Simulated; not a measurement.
**Tin, alpha-Sn (diamond): B3LYP at the BLYP geometry**

Aim: see what exact exchange does to the levels, and what it costs. Spin polarisation is left out. The geometry was relaxed under BLYP beforehand and is kept. Exact exchange is dear, so the k-mesh is coarse, and BLYP is run on the same mesh for comparison.

Computed with an electronic-structure code (DFT, plane waves (420 eV) with PBE-made PAW files, scalar-relativistic; functionals as named at each step, unless a step says otherwise).

## (1) The structure to begin with

It takes space group Fd-3m (No. 227, cubic). The conventional cell has a = 6.814 Å, b = 6.814 Å, c = 6.814 Å, α = 90.00°, β = 90.00°, γ = 90.00°. Sn (site symmetry -43m) is surrounded by 4 Sn at 2.95 Å.

As a file:

```xyz
2
Lattice="0.0000 3.4072 3.4072 3.4072 0.0000 3.4072 3.4072 3.4072 0.0000" Properties=species:S:1:pos:R:3 pbc="T T T"
Sn    3.4072    3.4072    3.4072
Sn    5.1108    5.1108    5.1108
```

## (2) BLYP, coarse mesh

The run with BLYP.

The input, input.yaml:

```yaml
crystal:
  lattice:
    - [0.0, 3.407228099, 3.407228099]
    - [3.407228099, 0.0, 3.407228099]
    - [3.407228099, 3.407228099, 0.0]
  atoms:
    - { symbol: Sn, position: [0.5, 0.5, 0.5] }
    - { symbol: Sn, position: [0.75, 0.75, 0.75] }
hamiltonian:
  xc: blyp
  pseudopotentials:
    kind: paw
    paw:
      Sn: "pseudopotentials/Sn.paw"
basis:
  ecutwfc: 420
  fft_grid_basis: typed
kpoints:
  mp_grid: { grid: [4, 4, 4], shift: [0, 0, 0] }
magnetization:
  spin_polarized: false
scf:
  occupations: { method: fermi_dirac, width: 0.1 }
```

## (3) B3LYP on the coarse mesh

The run with B3LYP.

Changes to input.yaml since step 2:

```diff
@@ -9,3 +9,3 @@
 hamiltonian:
-  xc: blyp
+  xc: b3lyp
   pseudopotentials:
```

(Steps that only read results are left out.)

**Question.** What will these runs give? Wanted: BLYP: gap; B3LYP: gap.

The runs gave:

```
                         quantity                         value
                        BLYP: gap  none (levels filled in part)
                       B3LYP: gap  none (levels filled in part)
B3LYP: SCF cycles, exchange loops                         19, 3
B3LYP: CPU time over that of BLYP                            35
```

Both BLYP and B3LYP leave levels filled in part. The hybrid took 35 times as much CPU time as BLYP on the same settings. The exchange operator of B3LYP was renewed in 3 outer loops. The cell taken over is 16 % larger than the measured one (34.19 Å³/atom, COD), which weighs on all values here. Absolute energies differ from functional to functional, by eV per atom at times, and say nothing by themselves.

**Sources of the measured values.**

Gray tin (α-Sn): measured properties of the diamond-structure phase

In gray tin each atom is bound covalently to four tetrahedral neighbours in the diamond structure (Fd-3m), and reference works give a cubic lattice constant of 6.4892 Å at room temperature [4] and a density of 5.75 g/cm³ [7]. This open structure is the stable one only below the transition to metallic white tin at 286.2 K, so gray tin at room temperature is metastable.

The two phases lie close in energy. Forming gray tin from white tin at the transition has a compiled enthalpy of −2.25 kJ/mol [2]. That figure includes the thermal and zero-point energies of both phases, whose difference is not negligible beside so small a quantity, and it should not be equated with a static energy difference.

The lattice vibrations were measured on a bulk crystal at 90 K by inelastic neutron scattering, and the frequencies are quoted here from a compilation. The optical mode at Γ lies at 6.00 ± 0.06 THz [1]. At X the modes are TA 1.25 ± 0.06, LA/LO 4.67 ± 0.06 and TO 5.51 ± 0.08 THz; at L they are TA 1.00 ± 0.04, LA 4.15 ± 0.04, LO 4.89 ± 0.08 and TO 5.74 ± 0.12 THz [1]. The compiled molar heat capacity at constant pressure is 19.09 J/(mol K) at 100 K [1] and 25.656 J/(mol K) at the transition [2]. A compiled standard entropy of 44.8 J/(mol K) [8] is slightly above the usual value, near 44.

The bonding leaves no gap between filled and empty states: the compiled band gap at 300 K is 0.0 eV [6], as expected of a zero-gap semimetal. The light electron at Γ8 has a density-of-states mass of 0.0236 ± 0.0002 m₀ at 1.3 K [10]. Interband magnetoreflection gives hole masses of 0.195 m₀ at Γ8 and 0.058 m₀ at Γ7 [10]. Infrared reflectance at room temperature gives a high-frequency dielectric constant of 24 [9].

At higher energies, reflectance shows a valence-band splitting of 0.47 eV in the E1 peak [14]. The same compilation places the X4 to X1 transition at 3.5 eV at room temperature [14], but this is an old assignment of the E2 peak, and the number is safer as a peak position than as a level separation at X.

One value comes from a strained film. For 20 nm of α-Sn grown by molecular-beam epitaxy on InSb(100), under about 0.22 % in-plane compression, conversion electron Mössbauer spectroscopy at room temperature gives a ¹¹⁹Sn isomer shift of 2.13 ± 0.01 mm/s relative to SnO₂ [5]. The α-Sn peak dominates the spectra, with a small SnO₂ peak beside it [5].

Some values filed under gray tin belong to white tin and are no test of the diamond structure. Among them are the superconducting critical temperature of 3.722 ± 0.001 K [13], the resistivity of 11.4 × 10⁻⁶ Ω cm at 20 °C [11] and the sublimation enthalpy of 301.2 ± 1.7 kJ/mol at 298.15 K [3]. A linear expansion coefficient of 21.2 × 10⁻⁶ /K at room temperature [12] probably belongs there too, since gray tin expands far less.

Sources

[1] a printed reference work, on heat capacities and phonon frequencies of group IV semiconductors
[2] a printed reference work, on thermodynamic properties of polymorphic elements and minerals
[3] a printed reference work, on standard thermochemical values of elements and compounds
[4] a printed reference work, on crystal structure and properties of common semiconductors
[5] "Structural and electronic properties of the pure and stable elemental 3D topological Dirac semimetal $\alpha$-Sn" (2019, arXiv:1912.01470)
[6] a printed reference work, on band gaps and properties of common semiconductors
[7] a printed reference work, on properties of elemental and III-V semiconductors
[8] a printed reference work, on standard thermodynamic properties of inorganic and organic substances
[9] a printed reference work, on dielectric, optical and structural data of semiconductors
[10] a printed reference work, on effective masses and transport in group IV semiconductors
[11] a printed reference work, on electrical resistivities of metals, alloys and insulators
[12] a printed reference work, on dielectric and thermal expansion data for electronic materials
[13] a printed reference work, on critical temperatures and properties of superconducting elements
[14] a printed reference work, on interband reflectance and modulation spectroscopy of semiconductors

Timing: of two timed runs behind this (inputs of 2 atoms), the shorter took 0.64 s of wall time and the longer 15 s, on 4 threads (processor not recorded). The program was a development build.
